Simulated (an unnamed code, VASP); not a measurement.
Given: the input of a run of VASP 6.6.1 on Al2O3.

INCAR

```
SYSTEM = Al2O3
PREC = Accurate
ENCUT = 520
EDIFF = 1E-6
ISMEAR = -1
SIGMA = 0.05
LREAL = .False.
LASPH = .True.
NELM = 80
ALGO = Normal
ISIF = 2
LWAVE = .False.
LCHARG = .True.
GGA = PE
LELF = .True.
LVHAR = .True.
NBANDS = 20
```

File KPOINTS:

```
regular mesh
0
Gamma
  8 8 3
  0 0 0
```

Contents of POSCAR:

```
Al2O3
1.0
    2.8843249483      0.0144216247      0.0000000000
   -1.4296729808      2.4906878656      0.0000000000
    0.0000000000      0.0000000000      9.3367544600
Al O
2 3
Direct
    0.0000000000      0.0000000000      0.8500076700
    0.0000000000      0.0000000000      0.1499923300
    0.3333333333      0.6666666667      0.7776830800
    0.6666666667      0.3333333333      0.0000000000
    0.3333333333      0.6666666667      0.2223169200
```

Potentials or basis: VASP PAW PBE potentials, release 64 (Al, O).

The run is started by

```sh
$ cat potpaw_PBE.64/Al/POTCAR potpaw_PBE.64/O/POTCAR > POTCAR
$ mpirun -np 1 vasp_std > vasp.out
```

Task: Set up the same calculation for the unnamed code. Potentials there: unnamed-code PAW.

Result: As run (the cutoff follows the program's own potentials):

Contents of input.yaml:

```yaml
crystal:
  lattice:
    - [2.8843249483, -0.0144216247, 0.0]
    - [-1.4546519676, 2.5051094904, 0.0]
    - [0.0, 0.0, 9.33675446]
  atoms:
    - { symbol: Al, position: [0.0, 0.0, 0.85000767] }
    - { symbol: Al, position: [0.0, 0.0, 0.14999233] }
    - { symbol: O, position: [0.3333333333, 0.6666666667, 0.77768308] }
    - { symbol: O, position: [0.6666666667, 0.3333333333, 0.0] }
    - { symbol: O, position: [0.3333333333, 0.6666666667, 0.22231692] }
hamiltonian:
  xc: pbe
  pseudopotentials: { kind: paw }
kpoints:
  mp_grid: { grid: [8, 8, 3] }
scf:
  occupations: { method: fermi_dirac, width: 0.05 }
output:
  forces: true
  stress: true
  eigenvalues: true
```

Potentials or basis: unnamed-code PAW.

Command:

```bash
$ dft run input.yaml --threads 2 --pin off --max-ram 5632MiB --backend cpu --events-out ev --progress --plain --runs-dir out
```

Both were run:

|  | VASP | unnamed code | unnamed code less VASP |
| --- | --- | --- | --- |
| gap on the k mesh at the Fermi level (eV) | 4.77 | 4.79 | +0.020 |
| least direct gap on the mesh (eV) | 5.01 | 5.02 | +0.018 |
| pressure (GPa) | 0.1 | 0.1 | 0.00 |
| largest component of the traceless stress (GPa) | 1.23 | 1.22 | -0.014 |
| rms of the force components (eV/Å) | 0.065 | 0.067 | +0.0024 |

Caveats: an odd mesh through Γ misses points on the zone boundary, where band edges often lie (VASP); odd divisions of the mesh miss points on the zone boundary, where band edges often lie, so the gap on the mesh can be too wide (unnamed code); the pressure holds a Pulay correction of +0.5 GPa for the finite cutoff (unnamed code).

Time and hardware:

|  | VASP | unnamed code |
| --- | --- | --- |
| wall time | not given | 4.4 s |
| run on | 1 core | 2 threads |
| processor | Intel Xeon 6975P-C (Granite Rapids) | Arm Neoverse V1 |
| launch command | `mpirun -np 1 vasp_std > vasp.out` | `dft run input.yaml --threads 2 --pin off --max-ram 5632MiB --backend cpu --events-out ev --progress --plain --runs-dir out` |

Each run was timed once on a host shared with other jobs, which can slow it. A run may also have computed things that aren't shown. The unnamed code was a development build. These times show the scale of the cost.
